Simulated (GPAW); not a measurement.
# TiC (Fm-3m) in GPAW: equation of state with r2SCAN

Aim: the equation of state of TiC with r2SCAN.

Program: GPAW 26.7.0. These are calculated values, not measurements. Logs are shortened: lines on timing, memory, paths and dates and some standing lists are left out, and cuts for length are marked. The log counts tension as positive stress, the text compression.

## 1. The crystal as given

It takes space group Fm-3m (No. 225, cubic). Conventional cell: a = 4.331 Å, b = 4.331 Å, c = 4.331 Å, α = 90.00°, β = 90.00°, γ = 90.00°. Ti (site symmetry m-3m) has 6 C at 2.17 Å as nearest neighbours. C (site symmetry m-3m) is surrounded by 6 Ti at 2.17 Å.

The cell is a database's computed one.

## 2. Equation of state, r2SCAN

Contents of run.py:

```python
from ase import Atoms
from ase.eos import EquationOfState
from ase.io import Trajectory
from ase.units import GPa
from gpaw import GPAW, PW

atoms = Atoms(['Ti', 'C'],
              cell=[[0.0, 2.1657188437, 2.1657188437],
                    [2.1657188437, 0.0, 2.1657188437],
                    [2.1657188437, 2.1657188437, 0.0]],
              scaled_positions=[[0.0, 0.0, 0.0],
                                [0.5, 0.5, 0.5]],
              pbc=True)

traj = Trajectory('eos.traj', 'w')
volumes, energies = [], []
for x in [0.94, 0.96, 0.98, 1.0, 1.02, 1.04, 1.06]:
    a = atoms.copy()
    a.set_cell(atoms.cell * x**(1 / 3), scale_atoms=True)
    calc = GPAW(mode=PW(800),
                xc='MGGA_X_R2SCAN+MGGA_C_R2SCAN',
                kpts={'size': (11, 11, 11), 'gamma': True},
                occupations={'name': 'fermi-dirac', 'width': 0.05},
                nbands=18,
                convergence={'density': 1e-05, 'energy': 1e-05},
                maxiter=150,
                txt=f'eos-{x:.2f}.txt')
    a.calc = calc
    energies.append(a.get_potential_energy(force_consistent=True))
    volumes.append(a.get_volume())
    p = -a.get_stress()[:3].mean() / GPa
    calc.write(f'eos-{x:.2f}.gpw')
    traj.write(a)
    print(f'{x:.2f} {volumes[-1]:10.4f} A^3 {energies[-1]:14.6f} eV {p:9.3f} GPa', flush=True)

v0, e0, B = EquationOfState(volumes, energies, eos='birchmurnaghan').fit()
print(f'V0 = {v0:.4f} A^3, E0 = {e0:.6f} eV, B0 = {B / GPa:.2f} GPa')
```

Potentials or basis: GPAW PAW data sets (gpaw-data 1.2.1), pw.

Launch:

```
OMP_NUM_THREADS=1 python run.py
```

The log of the run:

```text
__  _  _
 | _ |_)|_||  |
 |__||  | ||/\| - 26.7.0

Input parameters:
  mode=PW(ecut=800.0),
  convergence={'density': 1e-05, 'energy': 1e-05},
  kpts=MonkhorstPack(size=(11, 11, 11), gamma=True),
  maxiter=150,
  nbands=18,
  occupations=Occupations(name='fermi-dirac', width=0.05),
  xc=XC(name='MGGA_X_R2SCAN+MGGA_C_R2SCAN')

Diagonalizing LCAO Hamiltonian
Converting LCAO to pw mode

              C

       Ti

Atoms  # Å, Bohr magnetons
|   | symbol |        x |        y |        z |    initial magnetic moments |
|---|--------|----------|----------|----------|-----------------------------|
| 0 |     Ti | 0.000000 | 0.000000 | 0.000000 | ( 0.0000,  0.0000,  0.0000) |
| 1 |      C | 2.136449 | 2.136449 | 2.136449 | ( 0.0000,  0.0000,  0.0000) |

Unit cell  # Å
| periodic |        x |        y |        z |  lengths |    angles |
|----------|----------|----------|----------|----------|-----------|
|      yes | 0.000000 | 2.136449 | 2.136449 | 3.021395 | 60.000000 |
|      yes | 2.136449 | 0.000000 | 2.136449 | 3.021395 | 60.000000 |
|      yes | 2.136449 | 2.136449 | 0.000000 | 3.021395 | 60.000000 |

Number of symmetries: 48
Symmetry operations  # r_c * U_cc + t_c -> r_c
|    | kind |            matrix            |
|----|------|------------------------------|
|  0 |  σ   |  1, 0, 0,  1, 0,-1,  1,-1, 0 |
|  1 |  C2  |  1, 0, 0,  1,-1, 0,  1, 0,-1 |
|  2 |  E   |  1, 0, 0,  0, 1, 0,  0, 0, 1 |
|  3 |  σ   |  1, 0, 0,  0, 0, 1,  0, 1, 0 |
|  4 |  C4  |  1, 0,-1,  1, 0, 0,  1,-1, 0 |
|  5 |  S6  |  1, 0,-1,  1,-1, 0,  1, 0, 0 |
|  6 |  σ   |  1, 0,-1,  0, 1,-1,  0, 0,-1 |
|  7 |  C3  |  1, 0,-1,  0, 0,-1,  0, 1,-1 |
|  8 |  S6  |  1,-1, 0,  1, 0, 0,  1, 0,-1 |
|  9 |  C4  |  1,-1, 0,  1, 0,-1,  1, 0, 0 |
| 10 |  C3  |  1,-1, 0,  0,-1, 1,  0,-1, 0 |
| 11 |  σ   |  1,-1, 0,  0,-1, 0,  0,-1, 1 |
| 12 |  σ   |  0, 1, 0,  1, 0, 0,  0, 0, 1 |
| 13 |  C4  |  0, 1, 0,  0, 1,-1, -1, 1, 0 |
| 14 |  C3  |  0, 1, 0,  0, 0, 1,  1, 0, 0 |
| 15 |  S6  |  0, 1, 0, -1, 1, 0,  0, 1,-1 |
| 16 |  C2  |  0, 1,-1,  1, 0,-1,  0, 0,-1 |
| 17 |  σ   |  0, 1,-1,  0, 1, 0, -1, 1, 0 |
| 18 |  S4  |  0, 1,-1,  0, 0,-1,  1, 0,-1 |
| 19 |  C4  |  0, 1,-1, -1, 1, 0,  0, 1, 0 |
| 20 |  C3  |  0, 0, 1,  1, 0, 0,  0, 1, 0 |
| 21 |  σ   |  0, 0, 1,  0, 1, 0,  1, 0, 0 |
| 22 |  S6  |  0, 0, 1,  0,-1, 1, -1, 0, 1 |
| 23 |  C4  |  0, 0, 1, -1, 0, 1,  0,-1, 1 |
| 24 |  S4  |  0, 0,-1,  1, 0,-1,  0, 1,-1 |
| 25 |  C3  |  0, 0,-1,  0, 1,-1,  1, 0,-1 |
| 26 |  C2  |  0, 0,-1,  0,-1, 0, -1, 0, 0 |
| 27 |  S6  |  0, 0,-1, -1, 0, 0,  0,-1, 0 |
| 28 |  S4  |  0,-1, 1,  1,-1, 0,  0,-1, 0 |
| 29 |  C4  |  0,-1, 1,  0, 0, 1, -1, 0, 1 |
| 30 |  C2  |  0,-1, 1,  0,-1, 0,  1,-1, 0 |
| 31 |  σ   |  0,-1, 1, -1, 0, 1,  0, 0, 1 |
| 32 |  C3  |  0,-1, 0,  1,-1, 0,  0,-1, 1 |
| 33 |  S6  |  0,-1, 0,  0, 0,-1, -1, 0, 0 |
| 34 |  S4  |  0,-1, 0,  0,-1, 1,  1,-1, 0 |
| 35 |  C2  |  0,-1, 0, -1, 0, 0,  0, 0,-1 |
| 36 |  C2  | -1, 1, 0,  0, 1, 0,  0, 1,-1 |
| 37 |  S6  | -1, 1, 0,  0, 1,-1,  0, 1, 0 |
| 38 |  S4  | -1, 1, 0, -1, 0, 1, -1, 0, 0 |
| 39 |  C3  | -1, 1, 0, -1, 0, 0, -1, 0, 1 |
| 40 |  S6  | -1, 0, 1,  0, 0, 1,  0,-1, 1 |
| 41 |  C2  | -1, 0, 1,  0,-1, 1,  0, 0, 1 |
| 42 |  C3  | -1, 0, 1, -1, 1, 0, -1, 0, 0 |
| 43 |  S4  | -1, 0, 1, -1, 0, 0, -1, 1, 0 |
| 44 |  C2  | -1, 0, 0,  0, 0,-1,  0,-1, 0 |
| 45 |  i   | -1, 0, 0,  0,-1, 0,  0, 0,-1 |
| 46 |  σ   | -1, 0, 0, -1, 1, 0, -1, 0, 1 |
| 47 |  C2  | -1, 0, 0, -1, 0, 1, -1, 1, 0 |

BZ-sampling:
  Number of BZ points: 1331
  Number of IBZ points: 56

  Monkhorst-Pack size: [11, 11, 11]
  Monkhorst-Pack shift: [0, 0, 0]

K-points  # in reciprocal-cell coordinates
|     |                                coordinates |     weight |
|-----|--------------------------------------------|------------|
|   0 | (  0.00000000,   0.00000000,   0.00000000) | 0.00075131 |
|   1 | (  0.09090909,   0.09090909,   0.00000000) | 0.00450789 |
|   2 | (  0.09090909,   0.09090909,   0.09090909) | 0.00601052 |
|   3 | (  0.18181818,   0.09090909,   0.09090909) | 0.00901578 |
|   4 | (  0.18181818,   0.18181818,   0.00000000) | 0.00450789 |
|   5 | (  0.18181818,   0.18181818,   0.09090909) | 0.01803156 |
|   6 | (  0.18181818,   0.18181818,   0.18181818) | 0.00601052 |
|   7 | (  0.27272727,   0.18181818,   0.09090909) | 0.01803156 |
|   8 | (  0.27272727,   0.18181818,   0.18181818) | 0.01803156 |
|   9 | (  0.27272727,   0.27272727,   0.00000000) | 0.00450789 |
| ... |                                            |            |
|  55 | (  0.45454545,   0.45454545,   0.45454545) | 0.00601052 |

Plane wave coefficients: 1015
Cutoff: 800.0 eV

Spin-components: 1 (collinear spins)
Bands:           18
Projectors:      11
Spin-degeneracy: 2
Datatype:        complex128

Parallelization:
  kpt:    1
  domain: 1
  band:   1

Density:
  Valence electrons: 16.0
  Components: 1
  Grid points: [20 20 20]
  Charge: 0.0  # |e|

Potential:
  Grid points: [20 20 20]

species:
  Ti:
    name:    Titanium
    Z:       22.0
    valence: 12
    core:    10
    charge:  0.0  # [|e|]
    compensation charges:
      type: gauss
      rc: 0.38  # [Å]
      lmax: 2
    cutoffs:
      filter: 2.23  # [Å]
      core: 1.02  # [Å]
    projectors
    | kind |    occ | energy [eV] | rcut [Å] |
    |------|--------|-------------|----------|
    |   3s |  2.000 |     -62.623 |    1.270 |
    |   4s |  2.000 |      -4.466 |    1.270 |
    |   3p |  6.000 |     -38.862 |    1.058 |
    |   4p |  0.000 |      -1.466 |    1.058 |
    |   3d |  2.000 |      -4.258 |    1.058 |
    |    d |        |      22.953 |    1.058 |

    Using partial waves for Ti as LCAO basis

  C:
    name:    Carbon
    Z:       6.0
    valence: 4
    core:    2
    charge:  0.0  # [|e|]
    compensation charges:
      type: gauss
      rc: 0.20  # [Å]
      lmax: 2
    cutoffs:
      filter: 1.14  # [Å]
      core: 1.14  # [Å]
    projectors
    | kind |    occ | energy [eV] | rcut [Å] |
    |------|--------|-------------|----------|
    |   2s |  2.000 |     -13.751 |    0.635 |
    |   2p |  2.000 |      -5.284 |    0.635 |
    |    s |        |      13.461 |    0.635 |
    |    p |        |      21.927 |    0.635 |
    |    d |        |       0.000 |    0.635 |

    Using partial waves for C as LCAO basis

Reference energy: -24251.642397  # eV

eigensolver:
  PPCG
  Converge bands: occupied
  niter=2

density mixing:
  MSR1-Mixer
  Pratt-step length: 0.05
  Maximum mixing coefficient: 0.75
  Old densities: 10
  SVD Regularization: 0.005
  Good broyden scale: 1.0
  Trust region scale: 1.0
  Backstep threshold: 4.0
  History deletion threshold: 6.0
  Fourier metric: weight=20.0, sigma=0.015

occupation numbers:
  Fermi-Dirac:
    width: 0.0500  # eV

poisson solver:
  ecut: 6400.0  # eV

xc functional:
  name: MGGA_X_R2SCAN+MGGA_C_R2SCAN with 2 nearest neighbor stencil

convergence criteria:
- Maximum integral of absolute [dens]ity change: 1e-05 electrons / valence electron
- Maximum [total energy] change in last 3 cyles: 1e-05 eV / valence electron
- Maximum integral of absolute [eigenst]ate change: 4e-08 eV^2 / valence electron
maximum number of iterations: 150

SCF iterations
|iter     | |      energy | eigst |  dens |
|---------|-|-------------|-------|-------|
|iter:   1| |  -29.791917 | -0.19 |       |
|iter:   2| |  -24.709292 | -1.41 | -0.82 |
|iter:   3| |  -24.667885 | -0.72 | -0.86 |
|iter:   4| |  -23.271946 | -1.38 | -0.94 |
|iter:   5| |  -23.272672 | -2.54 | -1.74 |
|iter:   6| |  -23.278393 | -3.51 | -2.16 |
|iter:   7| |  -23.277073 | -4.07 | -2.46 |
|iter:   8| |  -23.277111 | -5.08 | -3.25 |
|iter:   9| |  -23.277116c| -6.06 | -3.85 |
|iter:  10| |  -23.277116c| -8.31c| -4.42 |
|iter:  11| |  -23.277116c| -7.55c| -5.24c|

Converged in 11 steps
Energy contributions relative to reference atoms: (reference = -24251.642397)

Energy contributions:
  Kinetic:          19.438673
  Coulomb:         -19.520684
  Zero:             -0.078074
  External:          0.000000
  Xc:              -23.115916
  Entropy:          -0.002229
  Spinorbit:         0.000000
  ----------------------------
  Free energy:     -23.278231
  Extrapolated:    -23.277116

dipole moment: (-13.659605, -13.659605, -13.659605)  # |e|*Ang

Fermi level: 10.861
Eigenvalues  # (at kpt = [0.000, 0.000, 0.000])
| band index |      eig [eV] | occ [0-2] |
|------------|---------------|-----------|
|          0 |       -48.075 |     2.000 |
|          1 |       -23.036 |     2.000 |
|          2 |       -23.036 |     2.000 |
|          3 |       -23.036 |     2.000 |
|          4 |        -2.630 |     2.000 |
|          5 |        11.659 |     0.000 |
|          6 |        11.659 |     0.000 |
|          7 |        11.659 |     0.000 |
|          8 |        12.504 |     0.000 |
|          9 |        12.504 |     0.000 |
|         10 |        12.504 |     0.000 |
|         11 |        12.611 |     0.000 |
|         12 |        12.611 |     0.000 |
|        ... |               |           |
|         17 |        31.901 |     0.000 |

No gap
No difference between direct/indirect transitions

Stress tensor  # eV/Ang^3
|         x |         y |         z |
|-----------|-----------|-----------|
| -0.075205 |  0.000000 |  0.000000 |
|  0.000000 | -0.075205 | -0.000000 |
|  0.000000 | -0.000000 | -0.075205 |

# Writing to eos-0.96.gpw (mode='')
```

Wall time 6.3 min (1 thread of Arm Neoverse V2, shared host); peak memory 0.72 GiB.

Results:

| Quantity | Value |
| --- | --- |
| Equilibrium volume | 10.19 Å³/atom (rough: see the caveat) |
| Bulk modulus | 262 GPa (rough) |

Energy against volume, from the lowest point:
```csv
volume (Å³/atom),energy (meV/atom)
9.548,36.87
9.752,16.59
9.955,4.57
10.158,0.00
10.361,2.06
10.564,10.33
10.767,24.11
```

Caveat: the PAW data sets were made with another functional, which shifts forces and pressure a little.
